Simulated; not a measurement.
The system is LiHg.

```
Hg Li
1.0
     3.28700    0.00000    0.00000
     0.00000    3.28700    0.00000
     0.00000    0.00000    3.28700
Hg Li
1 1
Direct
  0.50000 0.50000 0.50000
  0.00000 0.00000 0.00000
```

| Property | Result |
| --- | --- |
| Program | unnamed code |
| Task | relaxation of cell and atoms |
| Functional | RPBE |
| Potentials or basis | all-electron LAPW, scalar-relativistic |
| Basis error allowed | 0.001 eV/atom |
| k mesh | 8 × 8 × 8 |
| Occupations | fermi-dirac, width 0.05 eV |
| Spin | no spin polarisation |

At the start: volume 17.76 Å³/atom.

Question: How do energy, volume and symmetry change on relaxing?

Answer: Over 5 steps the energy falls by 26.3 meV/atom and the volume is 20.03 Å³/atom (+12.8 %); space group Pm-3m (No. 221, to 0.05 Å).

Step by step:
| step | energy change (eV) | largest force (eV/Å) | volume (Å³) |
| --- | --- | --- | --- |
| 1 | 0.0000 | 0.0000 | 35.51 |
| 2 | -0.0508 | 0.0000 | 41.00 |
| 3 | -0.0525 | 0.0000 | 40.24 |
| 4 | -0.0526 | 0.0000 | 40.07 |
| 5 | -0.0526 | 0.0000 | 40.07 |

Final structure:
```cif
data_structure
_symmetry_space_group_name_H-M 'P 1'
_symmetry_Int_Tables_number 1
_cell_length_a 3.4219
_cell_length_b 3.4219
_cell_length_c 3.4219
_cell_angle_alpha 90.000
_cell_angle_beta 90.000
_cell_angle_gamma 90.000
_cell_volume 40.07
loop_
_atom_site_label
_atom_site_type_symbol
_atom_site_fract_x
_atom_site_fract_y
_atom_site_fract_z
_atom_site_occupancy
Hg1 Hg 0.50000 0.50000 0.50000 1
Li1 Li 0.00000 0.00000 0.00000 1
```

Run time: the RPBE cell relaxation behind this (2 atoms in its input) needed 16 s of wall time on one thread of Arm Neoverse V2, with a peak memory of 0.28 GiB. Launch command: `dft run input.yaml --threads 1 --pin off --max-ram 3072MiB --backend cpu --events-out ev --progress --plain --runs-dir out`. The host was shared with other jobs. The program was a development build.
